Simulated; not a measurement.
# BeSe (P1): relaxation of cell and atoms with BLYP

Aim: the relaxation of cell and atoms of BeSe with BLYP.

All numbers are computed with an electronic-structure code; they aren't measurements. Logs are shortened: lines on timing, memory, paths and dates and some standing lists are left out, and cuts for length are marked.

### 1 The cell of the first run

The typed cell holds 2 atoms: a = 3.585 Å, b = 3.585 Å, c = 3.585 Å, α = 60.00°, β = 60.00°, γ = 60.00°.

### 2 Relaxation of cell and atoms, BLYP, spin-orbit coupling, no magnetisation (atoms moved at random, drawn with an rms of 0.05 Å)

Contents of input.yaml:

```yaml
crystal:
  lattice:
    - [0.0, 2.535, 2.535]
    - [2.535, 0.0, 2.535]
    - [2.535, 2.535, 0.0]
  atoms:
    - { symbol: Se, position: [0.747133, 0.764025, 0.736142] }
    - { symbol: Be, position: [0.000797, -0.006273, -0.001393] }
kpoints:
  mp_grid: { grid: [7, 7, 7] }
scf:
  occupations: { method: fermi_dirac, width: 0.1 }
hamiltonian:
  xc: blyp
  pseudopotentials: { kind: all_electron, lapw: { basis_error: 0.001 } }
magnetization:
  noncollinear: true
  spin_orbit: true
output:
  forces: true
  stress: true
relax:
  f_tol: 0.01
  max_steps: 60
  cell: {}
```

Potentials or basis: all-electron LAPW, relativistic spinors.

Run with:

```console
$ dft run input.yaml --threads 1 --pin off --max-ram 3072MiB --backend cpu --events-out ev --progress --plain --runs-dir out
```

Output:

```text
Warning: RAYON_NUM_THREADS=1 ignored (pool sized by the plan → 1); use --threads N
The last accepted step is kept in <dir> (removed where the run ends without a failure and the disk answers)
LAPW: plane waves up to 8.789 Å⁻¹, error target 1.0e-3 eV per atom; Dirac's equation on spinors; Be in spheres of 0.863 Å, 4 of its electrons in bands; Se in spheres of 1.232 Å, 24 of its electrons in bands (how accurate: hamiltonian.pseudopotentials.lapw.basis_error, Limitations)
Engine: dft, x86_64-unknown-linux-gnu
Pseudopotentials: kind: all_electron
Pseudopotential: Se, LAPW, valence charge 24, lapw/all_electron/dirac/gaussian/Se, Dirac's equation, gaussian nucleus
Pseudopotential: Be, LAPW, valence charge 4, lapw/all_electron/dirac/gaussian/Be, Dirac's equation, gaussian nucleus
Functional definition: BLYP
  parameter beta = 0.0042
  parameter a = 0.04918
  parameter b = 0.132
  parameter c = 0.2533
  parameter d = 0.349
  exchange = b88_x(beta = beta)
  correlation = lyp_c(a = a, b = b, c = c, d = d)
non-collinear run that drives no moment, with spin-orbit: no starting moment large enough to seed its density (crystal.atoms[].spin), no starting occupations that ask for one, no magnetisation constraint and no magnetic field, so the semilocal B_xc is pinned to zero
Crystal: 2 atoms, lattice volume = 32.581 Å³
Basis set: ecut = 294.33957121480836 eV, 339 PW (Γ), exchange–correlation at level 2
Bands: 36, of which v1, the nominal top of the filled ones, is band 28 counted from 1 (27 counted from 0)
Symmetry: 1 space group operations + 1 with time reversal
Magnetic group: BNS 1.2 (UNI 2), of the structure as read, at distance tolerance 3.2e-5 Å
k-points: 172 of 343 (time reversal used)
Non-local potential: Se, projectors of the file, none
Non-local potential: Be, projectors of the file, none
Initial density: superposition of atomic densities (chi_scale 0.1, normalization cell, long waves kept (reshape's long-wave potential 0.00 eV rms))
Initial wavefunctions: plane waves of lowest kinetic energy (no species holds an atomic orbital)
Functional: x = b88, c = lyp
iter 1 solved again at ethr=2.16e-3 eV; its pass at ethr=1.00e-1 eV (dr2=6.05e-1 eV) is discarded
SCF iter   1: F=—  HF=-66544.712303 eV  |F-HF|=—  |Δ(HF+E_count)|=         —  Δρ=3.84e-2  dr2=6.06e-1  dr2_m=0.00e0 (ungated)  ethr=2.16e-3  |M|=0.00e0 ∫|m|=0.00e0 μB  β_m=0.30  ⟨swp⟩=2.0  Hψ=41039  notcnv=0
preconditioner: auto → none  [insulator: Δε(μ)=2.875 eV  Ē_g=12.585 eV  σ=0.100 eV  W_gap=1.00  n_scr=14 (ndim 8)  ℏωp=18.4 eV  f_vac=0.000  D(μ)=0.00/eV (n_scr^D=0)  ε∞_Penn≈3.1]
SCF iter   2: F=—  HF=-66544.618486 eV  |F-HF|=—  |Δ(HF+E_count)|=   9.38e-2  Δρ=2.50e-2  dr2=2.47e-1  dr2_m=0.00e0 (ungated)  ethr=2.16e-3  |M|=0.00e0 ∫|m|=0.00e0 μB  β_m=0.55  ⟨swp⟩=2.0  Hψ=18540  notcnv=0
iter 3 solved again at ethr=7.65e-6 eV; its pass at ethr=8.81e-4 eV (dr2=2.14e-3 eV) is discarded
SCF iter   3: F=—  HF=-66544.570511 eV  |F-HF|=—  |Δ(HF+E_count)|=   4.80e-2  Δρ=2.35e-3  dr2=2.18e-3  dr2_m=0.00e0 (ungated)  ethr=7.65e-6  |M|=0.00e0 ∫|m|=0.00e0 μB  β_m=0.53  ⟨swp⟩=2.0  Hψ=30975  notcnv=0
SCF iter   4: F=—  HF=-66544.570634 eV  |F-HF|=—  |Δ(HF+E_count)|=         —  Δρ=9.24e-4  dr2=2.16e-4  dr2_m=0.00e0 (ungated)  ethr=7.65e-6  |M|=0.00e0 ∫|m|=0.00e0 μB  β_m=0.68  ⟨swp⟩=2.0  Hψ=17146  notcnv=0
the basis was enlarged: its passes take 861.0 KiB over the memory plan, 1 of 1 planned eigensolver slots
SCF iter   5: F=—  HF=-66544.570845 eV  |F-HF|=—  |Δ(HF+E_count)|=   2.11e-4  Δρ=1.41e-4  dr2=3.47e-6  dr2_m=0.00e0 (ungated)  ethr=7.70e-7  |M|=0.00e0 ∫|m|=0.00e0 μB  β_m=0.62  ⟨swp⟩=3.0  Hψ=18312  notcnv=0
SCF iter   6: F=—  HF=-66544.570845 eV  |F-HF|=—  |Δ(HF+E_count)|=   1.98e-7  Δρ=4.06e-5  dr2=2.43e-7  dr2_m=0.00e0 (ungated)  ethr=1.24e-8  |M|=0.00e0 ∫|m|=0.00e0 μB  β_m=0.75  ⟨swp⟩=3.0  Hψ=18220  notcnv=0
SCF iter   7: F=-66544.570846 eV  HF=-66544.570846 eV  |F-HF|=2.10e-8  |Δ(HF+E_count)|=   5.35e-7  Δρ=7.27e-6  dr2=8.40e-9  dr2_m=0.00e0 (ungated)  ethr=8.67e-10  |M|=0.00e0 ∫|m|=0.00e0 μB  ⟨swp⟩=3.0  Hψ=18526  notcnv=0
SCF 1 converged in 7 iterations: F = -66544.570846 eV  dr2 = 8.40e-9
relax step   1: F+E_penalty+E_count = -66544.57084579 eV  Δ(F+E_penalty+E_count) = +0.000e0 eV  max|allowed force component| = 3.347e-1 eV/Å  Δτ_max = 0.0000 Å  P = +8.636 GPa  Ω = 32.581 Å³  (7 SCF iters, accepted)
[... 11 lines left out ...]
SCF iter   5: F=—  HF=-66544.660243 eV  |F-HF|=—  |Δ(HF+E_count)|=   3.62e-6  Δρ=3.63e-5  dr2=2.47e-7  dr2_m=0.00e0 (ungated)  ethr=1.42e-8  |M|=0.00e0 ∫|m|=0.00e0 μB  β_m=0.68  ⟨swp⟩=3.0  Hψ=18122  notcnv=0
SCF iter   6: F=-66544.660243 eV  HF=-66544.660243 eV  |F-HF|=1.85e-9  |Δ(HF+E_count)|=   2.59e-7  Δρ=2.11e-6  dr2=8.11e-10  dr2_m=0.00e0 (ungated)  ethr=8.83e-10  |M|=0.00e0 ∫|m|=0.00e0 μB  ⟨swp⟩=3.0  Hψ=18294  notcnv=0
SCF 2 converged in 6 iterations: F = -66544.660243 eV  dr2 = 8.11e-10
relax step   2: F+E_penalty+E_count = -66544.66024296 eV  Δ(F+E_penalty+E_count) = -8.940e-2 eV  max|allowed force component| = 9.592e-2 eV/Å  Δτ_max = 0.0253 Å  P = +1.871 GPa  Ω = 35.149 Å³  (6 SCF iters, accepted)
Crystal: 2 atoms, lattice volume = 36.004 Å³
Basis set: ecut = 275.37566959270276 eV, 339 PW (Γ), exchange–correlation at level 2
iter 1 solved again at ethr=6.94e-6 eV; its pass at ethr=1.00e-1 eV (dr2=1.94e-3 eV) is discarded
SCF iter   1: F=—  HF=-66544.669895 eV  |F-HF|=—  |Δ(HF+E_count)|=         —  Δρ=1.88e-3  dr2=1.99e-3  dr2_m=0.00e0 (ungated)  ethr=6.94e-6  |M|=0.00e0 ∫|m|=0.00e0 μB  β_m=0.30  ⟨swp⟩=3.7  Hψ=33661  notcnv=0
preconditioner: auto → none  [insulator: Δε(μ)=2.951 eV  Ē_g=11.879 eV  σ=0.100 eV  W_gap=1.00  n_scr=14 (ndim 8)  ℏωp=17.5 eV  f_vac=0.102  D(μ)=0.00/eV (n_scr^D=0)  ε∞_Penn≈3.2]
SCF iter   2: F=—  HF=-66544.669408 eV  |F-HF|=—  |Δ(HF+E_count)|=   4.87e-4  Δρ=1.08e-3  dr2=6.17e-4  dr2_m=0.00e0 (ungated)  ethr=6.94e-6  |M|=0.00e0 ∫|m|=0.00e0 μB  β_m=0.47  ⟨swp⟩=2.0  Hψ=17200  notcnv=0
[... 7 lines left out ...]
Basis set: ecut = 275.2463408097997 eV, 339 PW (Γ), exchange–correlation at level 2
iter 1 solved again at ethr=6.58e-7 eV; its pass at ethr=1.00e-1 eV (dr2=1.84e-4 eV) is discarded
SCF iter   1: F=—  HF=-66544.670216 eV  |F-HF|=—  |Δ(HF+E_count)|=         —  Δρ=8.25e-4  dr2=2.46e-4  dr2_m=0.00e0 (ungated)  ethr=6.58e-7  |M|=0.00e0 ∫|m|=0.00e0 μB  β_m=0.30  ⟨swp⟩=4.0  Hψ=36053  notcnv=0
preconditioner: auto → none  [insulator: Δε(μ)=2.966 eV  Ē_g=11.867 eV  σ=0.100 eV  W_gap=1.00  n_scr=14 (ndim 8)  ℏωp=17.5 eV  f_vac=0.100  D(μ)=0.00/eV (n_scr^D=0)  ε∞_Penn≈3.2]
SCF iter   2: F=—  HF=-66544.670183 eV  |F-HF|=—  |Δ(HF+E_count)|=   3.28e-5  Δρ=5.35e-4  dr2=8.87e-5  dr2_m=0.00e0 (ungated)  ethr=6.58e-7  |M|=0.00e0 ∫|m|=0.00e0 μB  β_m=0.52  ⟨swp⟩=2.0  Hψ=17200  notcnv=0
iter 3 solved again at ethr=7.50e-9 eV; its pass at ethr=3.17e-7 eV (dr2=2.10e-6 eV) is discarded
SCF iter   3: F=—  HF=-66544.670184 eV  |F-HF|=—  |Δ(HF+E_count)|=   1.21e-6  Δρ=1.01e-4  dr2=2.10e-6  dr2_m=0.00e0 (ungated)  ethr=7.50e-9  |M|=0.00e0 ∫|m|=0.00e0 μB  β_m=0.63  ⟨swp⟩=2.0  Hψ=29614  notcnv=0
SCF iter   4: F=-66544.670186 eV  HF=-66544.670186 eV  |F-HF|=2.42e-8  |Δ(HF+E_count)|=   1.55e-6  Δρ=1.30e-5  dr2=4.15e-8  dr2_m=0.00e0 (ungated)  ethr=7.48e-9  |M|=0.00e0 ∫|m|=0.00e0 μB  ⟨swp⟩=3.0  Hψ=17679  notcnv=0
SCF 4 converged in 4 iterations: F = -66544.670186 eV  dr2 = 4.15e-8
relax step   4: F+E_penalty+E_count = -66544.67018567 eV  Δ(F+E_penalty+E_count) = -9.303e-4 eV  max|allowed force component| = 4.049e-4 eV/Å  Δτ_max = 0.0083 Å  P = -0.001 GPa  Ω = 36.029 Å³  (4 SCF iters, accepted)
iter 1 solved again at ethr=1.48e-10 eV; its pass at ethr=1.00e-1 eV (dr2=4.15e-8 eV) is discarded
SCF iter   1: F=—  HF=-66544.670185 eV  |F-HF|=—  |Δ(HF+E_count)|=         —  Δρ=1.30e-5  dr2=4.17e-8  dr2_m=0.00e0 (ungated)  ethr=1.48e-10  |M|=0.00e0 ∫|m|=0.00e0 μB  β_m=0.30  ⟨swp⟩=5.7  Hψ=32608  notcnv=0
preconditioner: auto → none  [insulator: Δε(μ)=2.969 eV  Ē_g=11.867 eV  σ=0.100 eV  W_gap=1.00  n_scr=14 (ndim 8)  ℏωp=17.5 eV  f_vac=0.100  D(μ)=0.00/eV (n_scr^D=0)  ε∞_Penn≈3.2]
SCF iter   2: F=-66544.670185 eV  HF=-66544.670185 eV  |F-HF|=1.92e-8  |Δ(HF+E_count)|=   1.44e-8  Δρ=9.28e-6  dr2=1.95e-8  dr2_m=0.00e0 (ungated)  ethr=1.48e-10  |M|=0.00e0 ∫|m|=0.00e0 μB  ⟨swp⟩=2.0  Hψ=17200  notcnv=0
SCF 5 converged in 2 iterations: F = -66544.670185 eV  dr2 = 1.95e-8
relax step   5: F+E_penalty+E_count = -66544.67018529 eV  Δ(F+E_penalty+E_count) = +3.812e-7 eV  max|allowed force component| = 3.919e-4 eV/Å  Δτ_max = 0.0000 Å  P = -0.001 GPa  Ω = 36.029 Å³  stress off target by 4.19e-3 GPa  SCF on the basis re-selected at this cell (its energy is not comparable with the rows above)  (2 SCF iters)
basis re-selected at this cell: Δ(F+E_penalty+E_count) = +3.812e-7 eV, ΔP = +0.000 GPa vs the last step (what re-selecting the basis moved, after the strain that the cell walked since its last selection, with what the two solves' SCF thresholds leave and, on support functions, any second-order correction that the steps lacked; it is no measure of the basis error at this ecutwfc). This SCF's stress stands 4.19e-3 GPa from its target on what of the cell is left free (relax.cell.stress_tol is 5.00e-2 GPa) and its largest allowed force component is 3.92e-4 eV/Å (relax.f_tol is 1.00e-2 eV/Å): within both
SCF converged after 2 iterations
Magnetization: |M| = 0.0000 μB,  M = (+0.0000, +0.0000, +0.0000) μB
Absolute magnetization: 0.0000 μB (∫|m|)
  site 0: m = (+0.0000, +0.0000, +0.0000) μB, |m| = 0.0000 μB  (R = 1.27 Å)
  site 1: m = (+0.0000, +0.0000, +0.0000) μB, |m| = 0.0000 μB  (R = 0.89 Å)
Free energy (F): -66544.670185 eV
Harris-Foulkes:  -66544.670185 eV  (|F-HF|=1.92e-8)
Internal energy: -66544.670185 eV  (E = F + TS)
E sigma→0 (E₀):  -66544.670185 eV
Entropy (-TS):   -0.000000 eV (-0.000 meV/atom)
Fermi energy:    8.711195 eV
--- Per-component energies (eV) ---
  E_band       = -1797.488400
  E_kinetic    = 68130.678620
  E_xc         = -2486.867736
  E_electrostatic = -132188.481069  (all electrons and nuclei)
  E_smearing   = -0.000000  (= −TS)
  E_closure    = 0.000000  (closes the sum)
  E_atoms      = -66536.847208  (free atoms, spherical and without spin; not in F)
  Σ components = -66544.670185   (vs F -66544.670185, Δ=0.00e0)
  Basis errors (estimates in eV, not in F): energy 5.0e-4 per atom: plane waves 4.5e-4 (2.7e-4 summed), levels above the bands 3.8e-19, relativity 1.2e-7, radial functions 4.2e-5, core shells 4.5e-11; eigenvalues (radial functions only) 1.2e-6; not estimated: angular momenta, meshes, grids; target (lapw.basis_error) 1.0e-3; muffin-tin radii Be 0.892 Å, Se 1.274 Å
--- Forces (eV/Å), atoms counted from 1 ---
  atom   1  Se     0.00039461     0.00024038    -0.00026426
  atom   2  Be    -0.00038928    -0.00025586     0.00028022
  max |Σ_I F_I| component: 1.60e-5 eV/Å
--- Stress (GPa, compression-positive) ---
        0.000225       0.000728      -0.000616
        0.000728      -0.001414      -0.002711
       -0.000616      -0.002711      -0.001550
  P = ⅓ Tr σ = -0.0009 GPa (-0.009 kbar)
--- Relaxed structure (4 steps of the walk, 4 accepted, 1 SCFs on fresh bases) ---
  F+E_penalty+E_count = -66544.67018529 eV   max|allowed force component| = 3.919e-4 eV/Å   (the final SCF, on the basis selected at the relaxed cell)
  cell:  # Å, volume = 36.0292 Å³
    - [-1.6348917565024442e-6, 2.6215057744273484, 2.6215103656667855]
    - [2.62142129032209, 2.8830857759652626e-5, 2.6214798999172695]
    - [2.621401198534331, 2.621455216890073, 4.8922645518752225e-5]
  atoms:
    - { symbol: Se, position: [0.748969622390622, 0.7538820473079411, 0.7423599509651373] }
    - { symbol: Be, position: [-0.0010396223906221284, 0.003869952692058901, -0.007610950965137505] }
```

It took 11 min on 1 thread of Intel Xeon at 2.70GHz, shared host; peak memory 0.94 GiB.

What came out:

* Free energy: -66544.6702 eV
* Relaxed volume: 18.01 Å³/atom
* Relaxed cell: a = 3.707 Å, b = 3.707 Å, c = 3.707 Å, α = 60.00°, β = 60.00°, γ = 60.00°
* Space group after relaxing (to 0.05 Å): F-43m (No. 216)
* Energy gained by relaxing: 49.7 meV/atom
* Ionic steps: 5
* Pressure after relaxing: 0.0 GPa
* Band gap on the k mesh: 2.97 eV

Step by step:
| step | energy change (eV) | largest force (eV/Å) | volume (Å³) |
| --- | --- | --- | --- |
| 1 | 0.0000 | 0.4805 | 32.58 |
| 2 | -0.0894 | 0.1371 | 35.15 |
| 3 | -0.0984 | 0.1072 | 36.00 |
| 4 | -0.0993 | 0.0005 | 36.03 |
| 5 | -0.0993 | 0.0005 | 36.03 |

Final structure:
```
CELL_PARAMETERS angstrom
0.00000 2.62151 2.62151
2.62142 0.00003 2.62148
2.62140 2.62146 0.00005
ATOMIC_POSITIONS crystal
Se 0.74897 0.75388 0.74236
Be 0.99896 0.00387 0.99239
```

Caveat: the k mesh is thin for a metal, which can move the energy by tens of meV per atom; an odd mesh through Γ misses points on the zone boundary, where band edges often lie.
